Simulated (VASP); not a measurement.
# WS2 (R3m) in VASP: notebook

The runs below take WS2 through relaxation of cell and atoms, with PBEsol+D3(BJ).

All numbers are computed with VASP 6.6.1; they aren't measurements. Logs are shortened: lines on timing, memory, paths and dates and some standing lists are left out, and cuts for length are marked.

### Step 1. The crystal as given

Symmetry: R3m, No. 160, trigonal system. The conventional cell has a = 3.158 Å, b = 3.158 Å, c = 18.490 Å, α = 90.00°, β = 90.00°, γ = 120.00°. Around W (site symmetry 3m) lie 6 S at 2.39 to 2.42 Å. S (site symmetry 3m) has 3 W at 2.39 Å as nearest neighbours. Around S (site symmetry 3m) lie 3 W at 2.42 Å.

Measurements of this composition are mostly on another form, of space group No. 194.

### Step 2. Relaxation of cell and atoms, PBEsol+D3(BJ)

INCAR

```
ALGO     = Normal         # electronic algorithm
EDIFF    = 1E-7           # SCF threshold, eV
EDIFFG   = -0.002         # ionic threshold
ENCUT    = 350            # plane-wave cutoff, eV
GGA      = PS             # functional
IBRION   = 2              # ionic algorithm
ISIF     = 3              # what is computed and relaxed
ISMEAR   = 0              # smearing method
IVDW     = 12             # dispersion correction
LASPH    = True           # aspherical terms in the spheres
LCHARG   = False          # write CHGCAR
LREAL    = False          # projectors in reciprocal space
LWAVE    = False          # write WAVECAR
NELM     = 100            # most SCF steps
NSW      = 80             # ionic steps
PREC     = Accurate       # precision mode
SIGMA    = 0.02           # smearing width, eV
```

KPOINTS

```
k-points
0
Gamma
  12 12 12
```

POSCAR

```
WS2
1.0
    1.5790000000      0.9116360800      6.1633333300
   -1.5790000000      0.9116360800      6.1633333300
    0.0000000000     -1.8232721500      6.1633333300
W S
1 2
Direct
    0.0000000000      0.0000000000      0.0000000000
    0.2497000000      0.2497000000      0.2497000000
    0.4190000000      0.4190000000      0.4190000000
```

Potentials or basis: VASP PAW PBE potentials, release 64 (W_sv, S).

Command:

```
> cat potpaw_PBE.64/W_sv/POTCAR potpaw_PBE.64/S/POTCAR > POTCAR
> mpirun -np 1 vasp_std > vasp.out
```

OUTCAR:

```text
EDIFF = 1E-7
   EDIFFG = -0.002
   ENCUT = 350
   GGA = PS
   IBRION = 2
   ISIF = 3
   ISMEAR = 0
   IVDW = 12
   LASPH = True
   LREAL = False
   NELM = 100
   NSW = 80
   PREC = Accurate
 IVDW          = 12

 ion  position               nearest neighbor table
   1  0.000  0.000  0.000-   2 2.39   2 2.39   2 2.39   3 2.42   3 2.42   3 2.42
   2  0.250  0.250  0.250-   1 2.39   1 2.39   1 2.39
   3  0.419  0.419  0.419-   1 2.42   1 2.42   1 2.42

  LATTYP: Found a trigonal (rhomboedric) cell.
 ALAT       =     6.4273633069
 COS(alpha) =     0.8792940833

  Lattice vectors:

 A1 = (   1.5790000000,   0.9116360800,   6.1633333300)
 A2 = (  -1.5790000000,   0.9116360800,   6.1633333300)
 A3 = (   0.0000000000,  -1.8232721500,   6.1633333300)

Analysis of symmetry for initial positions (statically):
=====================================================================
 Subroutine PRICEL returns:
 Original cell was already a primitive cell.

 Routine SETGRP: Setting up the symmetry group for a
 trigonal (rhombohedral) supercell.

 Subroutine GETGRP returns: Found  6 space group operations
 (whereof  6 operations were pure point group operations)
 out of a pool of 12 trial point group operations.

The static configuration has the point symmetry C_3v.

Analysis of symmetry for dynamics (positions and initial velocities):
=====================================================================
 Subroutine PRICEL returns:
 Original cell was already a primitive cell.

 Routine SETGRP: Setting up the symmetry group for a
 trigonal (rhombohedral) supercell.

 Subroutine GETGRP returns: Found  6 space group operations
 (whereof  6 operations were pure point group operations)
 out of a pool of 12 trial point group operations.

The dynamic configuration has the point symmetry C_3v.

 Subroutine INISYM returns: Found  6 space group operations
 (whereof  6 operations are pure point group operations),
 and found     1 'primitive' translations

----------------------------------------------------------------------------------------

                                     Primitive cell

  volume of cell :      53.2317

  direct lattice vectors                    reciprocal lattice vectors
     1.579000000  0.911636080  6.163333330     0.316656111  0.182821491  0.054083288
    -1.579000000  0.911636080  6.163333330    -0.316656111  0.182821491  0.054083288
     0.000000000 -1.823272150  6.163333330     0.000000000 -0.365642982  0.054083288

  length of vectors
     6.427363307  6.427363307  6.427363306     0.369621147  0.369621147  0.369621147

  position of ions in fractional coordinates (direct lattice)
     0.000000000  0.000000000  0.000000000
[... 83 lines left out ...]
   NSW    =     80    number of steps for IOM
   IBRION =      2    ionic relax: 0-MD 1-quasi-New 2-CG
   NFREE  =      1    steps in history (QN), initial steepest desc. (CG)
   ISIF   =      3    stress and relaxation
   ISYM   =      2    0-nonsym 1-usesym 2-fastsym
   POTIM  = 0.5000    time-step for ionic-motion
   TEBEG  =    0.0;   TEEND  =   0.0 temperature during run
   PSTRESS=    0.0 pullay stress
   NELECT =      26.0000    total number of electrons
   NUPDOWN=      -1.0000    fix difference up-down
   EMIN   =  10.00;   EMAX   =-10.00  energy-range for DOS
   EFERMI =   0.00;   METHOD = LEGACY
   ISMEAR =     0;   SIGMA  =   0.02  broadening in eV -4-tet -1-fermi 0-gaus
   EFERMI_NEDOS =   21; number of points for ismear=-14 and -15
   IALGO  =     38    algorithm
   IMIX   =      4    mixing-type and parameters
     AMIX     =   0.40;   BMIX     =  1.00
     AMIX_MAG =   1.60;   BMIX_MAG =  1.00
  volume/ion in A,a.u.               =      17.74       119.74
  Fermi-wavevector in a.u.,A,eV,Ry     =   1.289266  2.436359 22.615687  1.662206
  Thomas-Fermi vector in A             =   2.421169
   LORBIT       =      0    0 simple, 1 ext, 2 COOP (PROOUT), +10 PAW based schemes
   GGA     = PS    functional components
   LHFCALC =     F    Hartree Fock is set to
   AEXX    =    0.0000 exact exchange contribution
   IVDW    =    12    specifies the selected vdW correction
   LEPSILON=     F    determine dielectric tensor
   LRPA    =     F    only Hartree local field effects (RPA)
 conjugate gradient relaxation of ions
 non-spin polarized calculation
 Gauss-broadening in eV      SIGMA  =   0.02
  energy-cutoff  :      350.00
  volume of cell :       53.23
 maximum number of plane-waves:       803
   NGX = 19   NGY = 19   NGZ = 19

--------------------------------------- Ionic step        1  -------------------------------------------

 number of electron      26.0000003 magnetization

 Free energy of the ion-electron system (eV)
  ---------------------------------------------------
  ext. energy  EPLUGINS =         0.00000000
  ---------------------------------------------------
  free energy    TOTEN  =       -25.26080449 eV

  energy without entropy =      -25.26080449  energy(sigma->0) =      -25.26080449

------------------------ aborting loop because EDIFF is reached ----------------------------------------

 Edisp (eV)   -1.15354

 E8    (eV) :    -0.7476
[... 108 lines left out ...]
  FREE ENERGIE OF THE ION-ELECTRON SYSTEM (eV)
  ---------------------------------------------------
  free  energy   TOTEN  =       -26.4373214682 eV

  energy  without entropy=      -26.4373214682  energy(sigma->0) =      -26.43732147

[... ionic steps 4 to 14 ...]

--------------------------------------- Ionic step       15  -------------------------------------------

 number of electron      26.0000003 magnetization

------------------------ aborting loop because EDIFF is reached ----------------------------------------
[... 77 lines left out ...]
--------------------------------------- Ionic step       17  -------------------------------------------

 number of electron      26.0000003 magnetization

 Free energy of the ion-electron system (eV)
  ---------------------------------------------------
  ext. energy  EPLUGINS =         0.00000000
  ---------------------------------------------------
  free energy    TOTEN  =       -25.21783314 eV

  energy without entropy =      -25.21783314  energy(sigma->0) =      -25.21783314

 E-fermi :   8.8217     XC(G=0): -11.6137

 val. band max:        8.6071843797   @ k =   0.5000   0.5000   0.5000
 cond. band min:       9.3232205385   @ k =  -0.1667   0.1667   0.0000
 fundamental gap:      0.7160361588
 Fermi energy:         8.8216691197

 k-point     1 :       0.0000    0.0000    0.0000
  band No.  band energies     occupation
      1     -66.1241      2.00000
      2     -30.4305      2.00000
      3     -30.2033      2.00000
      4     -30.2033      2.00000
      5      -7.5528      2.00000
      6      -5.2244      2.00000
[... 457 lines left out ...]
      4     -30.3477      2.00000
      5      -4.8691      2.00000
      6      -4.6115      2.00000
[... 9 lines left out ...]
     16      11.4080      0.00000
     17      12.8053      0.00000

 [... further k-points ...]

------------------------ aborting loop because EDIFF is reached ----------------------------------------

 Edisp (eV)   -1.25380

 E8    (eV) :    -0.8137
[... 26 lines left out ...]
  FREE ENERGIE OF THE ION-ELECTRON SYSTEM (eV)
  ---------------------------------------------------
  free  energy   TOTEN  =       -26.4716303441 eV

  energy  without entropy=      -26.4716303441  energy(sigma->0) =      -26.47163034

 reached required accuracy - stopping structural energy minimisation
```

CONTCAR:

```text
WS2
   1.00000000000000
     1.5602211043621796    0.9007940792771161    5.8425476862124066
    -1.5602211043621796    0.9007940792771161    5.8425476862124066
     0.0000000000000000   -1.8015881491914068    5.8425476862877943
  W               S
     1     2
Direct
     0.0006371031510679    0.0006371031510679    0.0006371031511721
     0.2444840380008146    0.2444840380008146    0.2444840380008891
     0.4235788588481116    0.4235788588481116    0.4235788588479328

  0.00000000E+00  0.00000000E+00  0.00000000E+00
  0.00000000E+00  0.00000000E+00  0.00000000E+00
  0.00000000E+00  0.00000000E+00  0.00000000E+00
```

Run time: 16 min. Hardware: 1 thread of Intel Xeon 6975P-C (Granite Rapids), shared host; peak memory 0.31 GiB.

What came out:

```yaml
Free_energy: -26.4716 eV
Relaxed_volume: 16.42 Å³/atom
Relaxed_cell: a = 6.114 Å, b = 6.114 Å, c = 6.114 Å, α = 29.57°, β = 29.57°, γ = 29.57°
Space_group_after_relaxing_to_0.05_Å: R3m (No. 160)
Energy_gained_by_relaxing: 19.1 meV/atom
Ionic_steps: 17
Pressure_after_relaxing: 0.0 GPa
Band_gap_on_the_k_mesh: 0.72 eV, indirect (least direct gap 2.03 eV)
Dispersion_energy_per_atom: -0.418 eV
```

The path:
| step | energy change (eV) | largest force (eV/Å) | pressure (GPa) | volume (Å³) |
| --- | --- | --- | --- | --- |
| 1 | 0.0000 | 0.6017 | -4.18 | 53.23 |
| 2 | 0.0464 | 1.7441 | 8.71 | 49.74 |
| 3 | -0.0230 | 0.4595 | 0.11 | 51.91 |
| 4 | -0.0307 | 0.2949 | -0.74 | 51.57 |
| 5 | -0.0307 | 0.2774 | -0.70 | 51.58 |
| 6 | -0.0382 | 0.0821 | -0.08 | 50.93 |
| 7 | -0.0404 | 0.2577 | 0.49 | 50.38 |
| 8 | -0.0461 | 0.2150 | 0.41 | 50.12 |
| 9 | -0.0563 | 0.0887 | 0.29 | 49.36 |
| 10 | -0.0570 | 0.0386 | 0.29 | 49.05 |
| 11 | -0.0571 | 0.0465 | 0.29 | 49.10 |
| 12 | -0.0572 | 0.0377 | -0.14 | 49.28 |
| 13 | -0.0572 | 0.0296 | -0.07 | 49.25 |
| 14 | -0.0573 | 0.0123 | 0.05 | 49.26 |
| 15 | -0.0573 | 0.0113 | 0.03 | 49.26 |
| 16 | -0.0573 | 0.0031 | -0.01 | 49.27 |
| 17 | -0.0573 | 0.0005 | 0.00 | 49.27 |

Final structure:
```cif
data_structure
_symmetry_space_group_name_H-M 'P 1'
_symmetry_Int_Tables_number 1
_cell_length_a 6.1140
_cell_length_b 6.1140
_cell_length_c 6.1140
_cell_angle_alpha 29.569
_cell_angle_beta 29.569
_cell_angle_gamma 29.569
_cell_volume 49.27
loop_
_atom_site_label
_atom_site_type_symbol
_atom_site_fract_x
_atom_site_fract_y
_atom_site_fract_z
_atom_site_occupancy
W1 W 0.00064 0.00064 0.00064 1
S1 S 0.24448 0.24448 0.24448 1
S2 S 0.42358 0.42358 0.42358 1
```

Levels at points of the mesh, in eV from the valence-band top:
```
           k point  band 10  band 11  band 12  band 13  band 14  band 15  band 16  band 17
(0.00, 0.00, 0.00)    -2.46    -2.46    -1.66    -1.25     2.03     2.03     2.45     2.45
(0.50, 0.00, 0.00)    -4.44    -2.76    -2.02    -1.86     2.29     2.40     3.53     3.57
(0.50, 0.50, 0.00)    -4.27    -3.63    -2.27    -1.80     2.21     2.59     3.08     4.44
(0.50, 0.50, 0.50)    -3.74    -2.39    -2.39     0.00     2.12     2.12     2.27     2.27
```

Caveat: the PAW data sets were made with another functional, which shifts forces and pressure a little; spin-orbit coupling is left out, which moves the levels of the heavy elements.

### Step 3. Relaxation of cell and atoms, PBEsol+D3(BJ)

This run uses another cell than the first one, of 16.42 Å³/atom, 0.926 times its volume.

INCAR is that of step 2.

KPOINTS is that of step 2.

POSCAR

```
WS2                                     
1.0
    1.5602211044      0.9007940793      5.8425476862
   -1.5602211044      0.9007940793      5.8425476862
    0.0000000000     -1.8015881492      5.8425476863
  W               S             
     1     2
Direct
     0.0006371031510679    0.0006371031510679    0.0006371031511721
     0.2444840380008146    0.2444840380008146    0.2444840380008891
     0.4235788588481116    0.4235788588481116    0.4235788588479328
```

Potentials or basis: VASP PAW PBE potentials, release 64 (W_sv, S).

Command:

```
> cat potpaw_PBE.64/W_sv/POTCAR potpaw_PBE.64/S/POTCAR > POTCAR
> mpirun -np 1 vasp_std > vasp.out
```

OUTCAR:

```text
EDIFF = 1E-7
   EDIFFG = -0.002
   ENCUT = 350
   GGA = PS
   IBRION = 2
   ISIF = 3
   ISMEAR = 0
   IVDW = 12
   LASPH = True
   LREAL = False
   NELM = 100
   NSW = 80
   PREC = Accurate
 IVDW          = 12

 ion  position               nearest neighbor table
   1  0.001  0.001  0.001-   2 2.39   2 2.39   2 2.39   3 2.39   3 2.39   3 2.39
   2  0.244  0.244  0.244-   1 2.39   1 2.39   1 2.39
   3  0.424  0.424  0.424-   1 2.39   1 2.39   1 2.39

  LATTYP: Found a trigonal (rhomboedric) cell.
 ALAT       =     6.1140071421
 COS(alpha) =     0.8697581940

  Lattice vectors:

 A1 = (   1.5602211044,   0.9007940793,   5.8425476862)
 A2 = (  -1.5602211044,   0.9007940793,   5.8425476862)
 A3 = (   0.0000000000,  -1.8015881492,   5.8425476863)

Analysis of symmetry for initial positions (statically):
=====================================================================
 Subroutine PRICEL returns:
 Original cell was already a primitive cell.

 Routine SETGRP: Setting up the symmetry group for a
 trigonal (rhombohedral) supercell.

 Subroutine GETGRP returns: Found  6 space group operations
 (whereof  6 operations were pure point group operations)
 out of a pool of 12 trial point group operations.

The static configuration has the point symmetry C_3v.

Analysis of symmetry for dynamics (positions and initial velocities):
[... 165 lines left out ...]

------------------------ aborting loop because EDIFF is reached ----------------------------------------

 Edisp (eV)   -1.25380

 E8    (eV) :    -0.8137
[... 108 lines left out ...]
  FREE ENERGIE OF THE ION-ELECTRON SYSTEM (eV)
  ---------------------------------------------------
  free  energy   TOTEN  =       -26.4680509711 eV

  energy  without entropy=      -26.4680509711  energy(sigma->0) =      -26.46805097

[... ionic steps 4 to 10 ...]

--------------------------------------- Ionic step       11  -------------------------------------------

 number of electron      26.0000003 magnetization

------------------------ aborting loop because EDIFF is reached ----------------------------------------
[... 77 lines left out ...]
--------------------------------------- Ionic step       13  -------------------------------------------

 number of electron      26.0000003 magnetization

 Free energy of the ion-electron system (eV)
  ---------------------------------------------------
  ext. energy  EPLUGINS =         0.00000000
  ---------------------------------------------------
  free energy    TOTEN  =       -25.21264665 eV

  energy without entropy =      -25.21264665  energy(sigma->0) =      -25.21264665

 E-fermi :   8.8398     XC(G=0): -11.6216

 val. band max:        8.6297860266   @ k =   0.5000   0.5000   0.5000
 cond. band min:       9.3402891431   @ k =  -0.1667   0.1667   0.0000
 fundamental gap:      0.7105031165
 Fermi energy:         8.8397833194

 k-point     1 :       0.0000    0.0000    0.0000
  band No.  band energies     occupation
      1     -66.1062      2.00000
      2     -30.4139      2.00000
      3     -30.1862      2.00000
      4     -30.1862      2.00000
      5      -7.5418      2.00000
      6      -5.2054      2.00000
[... 457 lines left out ...]
      4     -30.3310      2.00000
      5      -4.8553      2.00000
      6      -4.5959      2.00000
[... 9 lines left out ...]
     16      11.4244      0.00000
     17      12.8241      0.00000

 [... further k-points ...]

------------------------ aborting loop because EDIFF is reached ----------------------------------------

 Edisp (eV)   -1.25542

 E8    (eV) :    -0.8147
[... 26 lines left out ...]
  FREE ENERGIE OF THE ION-ELECTRON SYSTEM (eV)
  ---------------------------------------------------
  free  energy   TOTEN  =       -26.4680662662 eV

  energy  without entropy=      -26.4680662662  energy(sigma->0) =      -26.46806627

 reached required accuracy - stopping structural energy minimisation
```

OSZICAR:

```text
N       E                     dE             d eps       ncg     rms          rms(c)
DAV:   1     0.155605998288E+03    0.15561E+03   -0.10798E+04  6482   0.117E+03
[... 93 lines left out ...]
  12 F= -.26468065E+02 E0= -.26468065E+02  d E =-.183608E-05
       N       E                     dE             d eps       ncg     rms          rms(c)
DAV:   1    -0.252126544358E+02    0.18974E-04   -0.28871E-04  6426   0.153E-01    0.177E-02
DAV:   2    -0.252126484552E+02    0.59806E-05   -0.48105E-05  7698   0.462E-02    0.125E-02
DAV:   3    -0.252126471526E+02    0.13026E-05   -0.34611E-06  7209   0.143E-02    0.430E-03
DAV:   4    -0.252126466416E+02    0.51099E-06   -0.19317E-06  7578   0.880E-03    0.260E-03
DAV:   5    -0.252126466524E+02   -0.10756E-07   -0.78984E-08  3920   0.227E-03
  13 F= -.26468066E+02 E0= -.26468066E+02  d E =-.859474E-06
```

Run time: 8.7 min. Hardware: 1 thread of Intel Xeon 6975P-C (Granite Rapids), shared host; peak memory 0.3 GiB.

Results:

```
Free energy                            : -26.4681 eV
Relaxed volume                         : 16.40 Å³/atom
Relaxed cell                           : a = 6.108 Å, b = 6.108 Å, c = 6.108 Å, α = 29.60°, β = 29.60°, γ = 29.60°
Space group after relaxing (to 0.05 Å) : R3m (No. 160)
Energy gained by relaxing              : 0.0 meV/atom
Ionic steps                            : 13
Pressure after relaxing                : 0.0 GPa
Band gap on the k mesh                 : 0.71 eV, indirect (least direct gap 2.03 eV)
Dispersion energy per atom             : -0.418 eV
```

Final structure:
```xyz
3
Lattice="1.5601 0.9007 5.8362 -1.5601 0.9007 5.8362 0.0000 -1.8015 5.8362" Properties=species:S:1:pos:R:3 pbc="T T T"
W     0.0000    0.0000    0.0111
S     0.0000    0.0000    4.2791
S     0.0000    0.0000    7.4179
```

Levels at points of the mesh, in eV from the valence-band top:
```tsv
k point	band 10	band 11	band 12	band 13	band 14	band 15	band 16	band 17
(0.00, 0.00, 0.00)	-2.47	-2.47	-1.67	-1.25	2.02	2.02	2.45	2.45
(0.50, 0.00, 0.00)	-4.45	-2.76	-2.03	-1.87	2.28	2.39	3.52	3.56
(0.50, 0.50, 0.00)	-4.27	-3.64	-2.28	-1.81	2.20	2.59	3.08	4.44
(0.50, 0.50, 0.50)	-3.75	-2.40	-2.40	0.00	2.11	2.11	2.27	2.27
```

Caveat: the PAW data sets were made with another functional, which shifts forces and pressure a little; spin-orbit coupling is left out, which moves the levels of the heavy elements.
